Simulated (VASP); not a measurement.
# Be2B (Fm-3m) in VASP: further runs

The runs below take Be2B through single point, with PBE.

Everything below comes from runs of VASP 6.6.1. Logs are shortened: lines on timing, memory, paths and dates and some standing lists are left out, and cuts for length are marked.

### Step 1. Starting point

Symmetry: Fm-3m, No. 225, cubic system. The conventional cell has a = 4.523 Å, b = 4.523 Å, c = 4.523 Å, α = 90.00°, β = 90.00°, γ = 90.00°. Be (site symmetry -43m) is surrounded by 4 B at 1.96 Å. B (site symmetry m-3m) is surrounded by 8 Be at 1.96 Å.

### Step 2. Single point, PBE

INCAR

```
ALGO     = Normal         # electronic algorithm
EDIFF    = 1E-7           # SCF threshold, eV
ENCUT    = 520            # plane-wave cutoff, eV
GGA      = PE             # functional
ISIF     = 2              # what is computed and relaxed
ISMEAR   = 0              # smearing method
LASPH    = True           # aspherical terms in the spheres
LCHARG   = True           # write CHGCAR
LELF     = True           # ELF
LREAL    = False          # projectors in reciprocal space
LVHAR    = True         
LWAVE    = False          # write WAVECAR
NBANDS   = 10             # bands
NELM     = 60             # most SCF steps
PREC     = Accurate       # precision mode
SIGMA    = 0.1            # smearing width, eV
```

KPOINTS

```
k-points
0
Gamma
  16 16 16
```

POSCAR

```
Be2B
1.0
    0.0000000000      2.2614345210      2.2614345210
    2.2614345210      0.0000000000      2.2614345210
    2.2614345210      2.2614345210      0.0000000000
Be B
2 1
Direct
    0.2500000000      0.2500000000      0.2500000000
    0.7500000000      0.7500000000      0.7500000000
    0.0000000000      0.0000000000      0.0000000000
```

Potentials or basis: VASP PAW PBE potentials, release 64 (Be, B).

The run is started by

```console
> cat potpaw_PBE.64/Be/POTCAR potpaw_PBE.64/B/POTCAR > POTCAR
> mpirun -np 1 vasp_std > vasp.out
```

OUTCAR:

```text
EDIFF = 1E-7
   ENCUT = 520
   GGA = PE
   ISIF = 2
   ISMEAR = 0
   LASPH = True
   LREAL = False
   NELM = 60
   PREC = Accurate

 ion  position               nearest neighbor table
   1  0.250  0.250  0.250-   3 1.96   3 1.96   3 1.96   3 1.96   2 2.26   2 2.26   2 2.26   2 2.26
                             2 2.26   2 2.26
   2  0.750  0.750  0.750-   3 1.96   3 1.96   3 1.96   3 1.96   1 2.26   1 2.26   1 2.26   1 2.26
                             1 2.26   1 2.26
   3  0.000  0.000  0.000-   2 1.96   2 1.96   2 1.96   1 1.96   2 1.96   1 1.96   1 1.96   1 1.96

  LATTYP: Found a face centered cubic cell.
 ALAT       =     4.5228690420

  Lattice vectors:

 A1 = (   0.0000000000,   2.2614345210,   2.2614345210)
 A2 = (   2.2614345210,   0.0000000000,   2.2614345210)
 A3 = (   2.2614345210,   2.2614345210,   0.0000000000)

Analysis of symmetry for initial positions (statically):
=====================================================================
 Subroutine PRICEL returns:
 Original cell was already a primitive cell.

 Routine SETGRP: Setting up the symmetry group for a
 face centered cubic supercell.

 Subroutine GETGRP returns: Found 48 space group operations
 (whereof 48 operations were pure point group operations)
 out of a pool of 48 trial point group operations.

The static configuration has the point symmetry O_h .

Analysis of symmetry for dynamics (positions and initial velocities):
=====================================================================
 Subroutine PRICEL returns:
 Original cell was already a primitive cell.

 Routine SETGRP: Setting up the symmetry group for a
 face centered cubic supercell.

 Subroutine GETGRP returns: Found 48 space group operations
 (whereof 48 operations were pure point group operations)
 out of a pool of 48 trial point group operations.

The dynamic configuration has the point symmetry O_h .

 Subroutine INISYM returns: Found 48 space group operations
 (whereof 48 operations are pure point group operations),
 and found     1 'primitive' translations

----------------------------------------------------------------------------------------

                                     Primitive cell

  volume of cell :      23.1303

  direct lattice vectors                    reciprocal lattice vectors
     0.000000000  2.261434521  2.261434521    -0.221098597  0.221098597  0.221098597
     2.261434521  0.000000000  2.261434521     0.221098597 -0.221098597  0.221098597
     2.261434521  2.261434521  0.000000000     0.221098597  0.221098597 -0.221098597

  length of vectors
     3.198151370  3.198151370  3.198151370     0.382954004  0.382954004  0.382954004

  position of ions in fractional coordinates (direct lattice)
     0.250000000  0.250000000  0.250000000
     0.750000000  0.750000000  0.750000000
     0.000000000  0.000000000  0.000000000

  ion indices of the primitive-cell ions
   primitive index   ion index
                 1           1
                 2           2
                 3           3

----------------------------------------------------------------------------------------

 KPOINTS: k-points

Automatic generation of k-mesh.
 Grid dimensions read from file:
 generate k-points for:   16   16   16

 Generating k-lattice:

  Cartesian coordinates                     Fractional coordinates (reciprocal lattice)
    -0.013818662  0.013818662  0.013818662     0.062500000  0.000000000  0.000000000
     0.013818662 -0.013818662  0.013818662     0.000000000  0.062500000  0.000000000
     0.013818662  0.013818662 -0.013818662     0.000000000  0.000000000  0.062500000

  Length of vectors
     0.023934625  0.023934625  0.023934625

  Shift w.r.t. Gamma in fractional coordinates (k-lattice)
     0.000000000  0.000000000  0.000000000

 Subroutine IBZKPT returns following result:
 ===========================================

 Found    145 irreducible k-points:

 Following reciprocal coordinates:
            Coordinates               Weight
  0.000000  0.000000  0.000000      1.000000
  0.062500  0.000000  0.000000      8.000000
  0.125000  0.000000  0.000000      8.000000
  0.187500  0.000000  0.000000      8.000000
  0.250000  0.000000  0.000000      8.000000
  0.312500  0.000000  0.000000      8.000000
[... 16 lines left out ...]
 -0.125000  0.062500  0.000000     24.000000
 -0.062500  0.062500  0.000000     12.000000
 [... further k-points ...]
   k-points           NKPTS =    145   k-points in BZ     NKDIM =    145   number of bands    NBANDS=     10
   number of dos      NEDOS =    301   number of ions     NIONS =      3
   total plane-waves  NPLWV =  13824
   dimension x,y,z NGX =    24 NGY =   24 NGZ =   24
   dimension x,y,z NGXF=    48 NGYF=   48 NGZF=   48
   ions per type =               2   1
   NGX,Y,Z   is equivalent  to a cutoff of  12.48, 12.48, 12.48 a.u.
   NGXF,Y,Z  is equivalent  to a cutoff of  24.95, 24.95, 24.95 a.u.
 SYSTEM =  unknown system
   PREC   = accura    normal or accurate (medium, high low for compatibility)
   ISTART =      0    job   : 0-new  1-cont  2-samecut
   ICHARG =      2    charge: 1-file 2-atom 10-const
   ISPIN  =      1    spin polarized calculation?
   LNONCOLLINEAR =      F non collinear calculations
   LSORBIT =      F    spin-orbit coupling
   LASPH  =      T    aspherical Exc in radial PAW
   ENCUT  =  520.0 eV  38.22 Ry    6.18 a.u.   5.95  5.95  5.95*2*pi/ulx,y,z
   NELM   =     60;   NELMIN=  2; NELMDL= -5     # of ELM steps
   EDIFF  = 0.1E-06   stopping-criterion for ELM
   LREAL  =      F    real-space projection
   EDIFFG = 0.1E-05   stopping-criterion for IOM
   NSW    =      0    number of steps for IOM
   IBRION =     -1    ionic relax: 0-MD 1-quasi-New 2-CG
   NFREE  =      0    steps in history (QN), initial steepest desc. (CG)
   ISIF   =      2    stress and relaxation
   ISYM   =      2    0-nonsym 1-usesym 2-fastsym
   POTIM  = 0.5000    time-step for ionic-motion
   TEBEG  =    0.0;   TEEND  =   0.0 temperature during run
   PSTRESS=    0.0 pullay stress
   NELECT =       7.0000    total number of electrons
   NUPDOWN=      -1.0000    fix difference up-down
   EMIN   =  10.00;   EMAX   =-10.00  energy-range for DOS
   EFERMI =   0.00;   METHOD = LEGACY
   ISMEAR =     0;   SIGMA  =   0.10  broadening in eV -4-tet -1-fermi 0-gaus
   EFERMI_NEDOS =   21; number of points for ismear=-14 and -15
   IALGO  =     38    algorithm
   IMIX   =      4    mixing-type and parameters
     AMIX     =   0.40;   BMIX     =  1.00
     AMIX_MAG =   1.60;   BMIX_MAG =  1.00
  volume/ion in A,a.u.               =       7.71        52.03
  Fermi-wavevector in a.u.,A,eV,Ry     =   1.099124  2.077044 16.436849  1.208074
  Thomas-Fermi vector in A             =   2.235514
   LORBIT       =      0    0 simple, 1 ext, 2 COOP (PROOUT), +10 PAW based schemes
   GGA     = PE    functional components
   LHFCALC =     F    Hartree Fock is set to
   AEXX    =    0.0000 exact exchange contribution
   IVDW    =     0    specifies the selected vdW correction
   LEPSILON=     F    determine dielectric tensor
   LRPA    =     F    only Hartree local field effects (RPA)
 non-spin polarized calculation
 Gauss-broadening in eV      SIGMA  =   0.10
  energy-cutoff  :      520.00
  volume of cell :       23.13
 maximum number of plane-waves:       636
   NGX = 11   NGY = 11   NGZ = 11

 number of electron       7.0000000 magnetization

 Free energy of the ion-electron system (eV)
  ---------------------------------------------------
  ext. energy  EPLUGINS =         0.00000000
  ---------------------------------------------------
  free energy    TOTEN  =       -14.10131090 eV

  energy without entropy =      -14.09731332  energy(sigma->0) =      -14.09931211

 E-fermi :   5.4063     XC(G=0): -10.8878

 val. band max:        5.3907783218   @ k =   0.4375   0.1250   0.0000
 cond. band min:       5.4363122303   @ k =  -0.4375   0.1250   0.0625
 fundamental gap:      0.0455339084
 Fermi energy:         5.4063255713

 k-point     1 :       0.0000    0.0000    0.0000
  band No.  band energies     occupation
      1      -6.1138      2.00000
      2       8.2724      0.00000
      3       8.2724      0.00000
      4       8.2724      0.00000
      5       9.9906      0.00000
      6       9.9906      0.00000
      7       9.9906      0.00000
      8      16.6709      0.00000
      9      18.3767      0.00000
     10      18.3767      0.00000

 k-point     2 :       0.0625    0.0000    0.0000
  band No.  band energies     occupation
      1      -6.0512      2.00000
      2       7.3976      0.00000
      3       8.0159      0.00000
      4       8.0159      0.00000
      5      10.2980      0.00000
      6      10.2980      0.00000
      7      10.7403      0.00000
      8      16.5903      0.00000
      9      17.9110      0.00000
     10      17.9110      0.00000

 k-point     3 :       0.1250    0.0000    0.0000
  band No.  band energies     occupation
      1      -5.8633      2.00000
      2       5.9616      0.00000
      3       7.5340      0.00000
      4       7.5340      0.00000
      5      10.8864      0.00000
      6      10.8864      0.00000
      7      11.8061      0.00000
      8      16.4646      0.00000
      9      17.1704      0.00000
     10      17.1704      0.00000
[... 248 lines left out ...]
 k-point    23 :      -0.1250    0.0625    0.0000
  band No.  band energies     occupation
      1      -5.7175      2.00000
      2       5.4547      0.49427
      3       6.4518      0.00000
      4       7.8647      0.00000
      5      10.6148      0.00000
      6      11.7986      0.00000
      7      12.2928      0.00000
      8      15.9914      0.00000
      9      16.1452      0.00000
     10      18.4582      0.00000

 k-point    24 :      -0.0625    0.0625    0.0000
  band No.  band energies     occupation
      1      -5.9468      2.00000
      2       6.8065      0.00000
      3       7.0058      0.00000
      4       8.1680      0.00000
      5      10.2080      0.00000
      6      11.2285      0.00000
      7      11.2957      0.00000
      8      16.3237      0.00000
      9      16.9198      0.00000
     10      18.5754      0.00000

 [... further k-points ...]

------------------------ aborting loop because EDIFF is reached ----------------------------------------

  FORCE on cell =-STRESS in cart. coord.  units (eV):
  Direction    XX          YY          ZZ          XY          YZ          ZX
  --------------------------------------------------------------------------------------
  -------------------------------------------------------------------------------------
  Total        0.7018284      0.7018284      0.7018284      0.0000000      0.0000000     -0.0000000
  in kB       48.6137920     48.6137920     48.6137920      0.0000000      0.0000000     -0.0000000
  external PRESSURE =      48.6137920 kB  Pullay stress =       0.0000000 kB

 VOLUME and BASIS-vectors are now :
 -----------------------------------------------------------------------------
  energy-cutoff  :      520.00
  volume of cell :       23.13
      direct lattice vectors                 reciprocal lattice vectors
     0.000000000  2.261434521  2.261434521    -0.221098597  0.221098597  0.221098597
     2.261434521  0.000000000  2.261434521     0.221098597 -0.221098597  0.221098597
     2.261434521  2.261434521  0.000000000     0.221098597  0.221098597 -0.221098597

 POSITION                                       TOTAL-FORCE (eV/Angst)
 -----------------------------------------------------------------------------------
      1.13072      1.13072      1.13072        -0.000000      0.000000      0.000000
      3.39215      3.39215      3.39215         0.000000     -0.000000     -0.000000
      0.00000      0.00000      0.00000        -0.000000     -0.000000      0.000000
 -----------------------------------------------------------------------------------
    total drift:                               -0.000000     -0.000000     -0.000000

  FREE ENERGIE OF THE ION-ELECTRON SYSTEM (eV)
  ---------------------------------------------------
  free  energy   TOTEN  =       -14.1013109018 eV

  energy  without entropy=      -14.0973133195  energy(sigma->0) =      -14.09931211
```

Run time: 18 s. Hardware: 1 thread of AMD EPYC 9R45 (Zen 5), shared host; peak memory 0.13 GiB.

What came out:

```yaml
Free_energy: -14.1013 eV
Pressure: 4.9 GPa
Band_gap_on_the_k_mesh: none (metal or under the smearing width)
```

Levels at points of the mesh, in eV from the Fermi level:
| k point | band 1 | band 2 | band 3 | band 4 | band 5 | band 6 | band 7 | band 8 |
| --- | --- | --- | --- | --- | --- | --- | --- | --- |
| (0.00, 0.00, 0.00) | -11.52 | 2.87 | 2.87 | 2.87 | 4.58 | 4.58 | 4.58 | 11.26 |
| (0.50, 0.00, 0.00) | -8.11 | -6.70 | 0.60 | 0.60 | 5.46 | 5.46 | 9.17 | 11.26 |
| (0.50, 0.50, 0.00) | -7.21 | -4.88 | -2.57 | -2.57 | 3.53 | 5.55 | 15.39 | 15.39 |

### Step 3. Single point, PBE

This run uses another cell than the first one, of 7.23 Å³/atom, 0.938 times its volume.

INCAR

```
ALGO = Normal ; EDIFF = 1E-6
ENCUT = 520 ; GGA = PE
ISIF = 2 ; ISMEAR = 0
LASPH = True ; LCHARG = False
LREAL = False ; LWAVE = False
NBANDS = 10 ; NELM = 100
PREC = Accurate ; SIGMA = 0.1
```

KPOINTS is that of step 2.

POSCAR

```
Be2B
1.0
    0.0000000000      2.2138111482      2.2138111482
    2.2138111482      0.0000000000      2.2138111482
    2.2138111482      2.2138111482      0.0000000000
Be B
2 1
Direct
    0.2500000000      0.2500000000      0.2500000000
    0.7500000000      0.7500000000      0.7500000000
    0.0000000000      0.0000000000      0.0000000000
```

Potentials or basis: VASP PAW PBE potentials, release 64 (Be, B).

The run is started by

```console
> cat potpaw_PBE.64/Be/POTCAR potpaw_PBE.64/B/POTCAR > POTCAR
> mpirun -np 1 vasp_std > vasp.out
```

Run time: 14 s. Hardware: 1 thread of AMD EPYC 9R45 (Zen 5), shared host; peak memory 0.12 GiB.

Results (log left out):

- Free energy: -14.0084 eV
- Pressure: 16.4 GPa
- Band gap on the k mesh: none (metal or under the smearing width)

Levels at points of the mesh, in eV from the Fermi level:
```tsv
k point	band 2	band 3	band 4	band 5	band 6	band 7
(0.00, 0.00, 0.00)	3.01	3.01	3.01	4.76	4.76	4.76
(0.50, 0.00, 0.00)	-6.99	0.62	0.62	5.64	5.64	9.92
(0.50, 0.50, 0.00)	-5.00	-2.71	-2.71	3.69	6.01	16.17
```

Caveat: so large a pressure means that the cell lies far from this level's equilibrium, or that cutoff or potentials fall short.
